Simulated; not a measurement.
The polar optical mode of RbCl at 30 GPa, worked through

The calculation used an electronic-structure code, DFT LDA, scalar-relativistic, plane waves, PAW. Settings: 420 eV plane-wave cutoff, Γ-centred 6×6×6 mesh, fixed occupations. No spin polarisation. Phonons by linear response, acoustic sum rule imposed.

The cell, relaxed at 30 GPa:
```
Rb Cl
1.0
     3.30564    0.00000    0.00000
     0.00000    3.30564    0.00000
     0.00000    0.00000    3.30564
Rb Cl
1 1
Direct
  0.00000 0.00000 0.00000
  0.50000 0.50000 0.50000
```

Other phases may be more stable at this pressure.

Linear response gives ν_TO = 277.7 cm⁻¹, Born charges ±1.272 e (positive on Rb) and ε∞ = 3.823. The primitive cell holds 36.122 Å³, and the masses are 85.468 and 35.450 amu.

Question: Find ν_LO and the static dielectric constant.

Answer: The long-wave field adds a restoring force: ω_LO² − ω_TO² = Z*²e²/(ε_vac ε∞ μV). In these units ν_LO² − ν_TO² = 4.92064×10⁷ Z*²/(μ V ε∞) cm⁻², with μ = m₁m₂/(m₁ + m₂) = 25.057 amu: 23004 cm⁻². So ν_LO = √(277.7² + 23004) = 316.4 cm⁻¹, and the run gives 316.4. Lyddane–Sachs–Teller then gives ε0 = ε∞ (ν_LO/ν_TO)² = 4.96, against 4.96 in the run (it forms both from the same three quantities, so the match checks the arithmetic only). Between ν_TO and ν_LO the dielectric function is negative and an undamped crystal reflects fully: a reststrahlen band from 31.6 to 36.0 μm.

Question: What do the Clausius–Mossotti polarisability and the Szigeti charge come to?

Answer: With the Lorentz local field, α = (3V/4π)(ε∞ − 1)/(ε∞ + 2) = 4.18 Å³ for the pair, and e_S = 3Z*/(ε∞ + 2) = 0.66 e. The Born charge includes the electrons' response to the dipole's own local field, and e_S takes that enhancement out. The Lorentz field assumes point-like polarisable ions, a fair picture at this small ε∞.

Question: How strongly does a slow electron couple to the LO mode?

Answer: For one isotropic parabolic band, Fröhlich's constant is α_F = (1/ε∞ − 1/ε0) √(m* Ry/ħω_LO), with Ry = 13.606 eV, ħω_LO = 39.2 meV and m* in free-electron masses: α_F = 0.0601 × 18.62 × √m* = 1.12 √m*. The band mass isn't part of this run; for m* = 0.1, 0.3 and 1 it gives 0.35, 0.61, 1.12. In weak coupling the polaron lies α_F ħω_LO below the band edge (24 meV at m* = 0.3) with a mass m*(1 + α_F/6); past α_F of about 5 or 6 that expansion fails. A semilocal functional's ε∞ tends to be too large, which taken alone lowers α_F.

This CsCl-type form isn't the usual stable structure of the compound at low pressure.

Run time: the LDA phonon run behind this needed 9.8 s (wall time) on one thread (processor not recorded). The program was a development build.
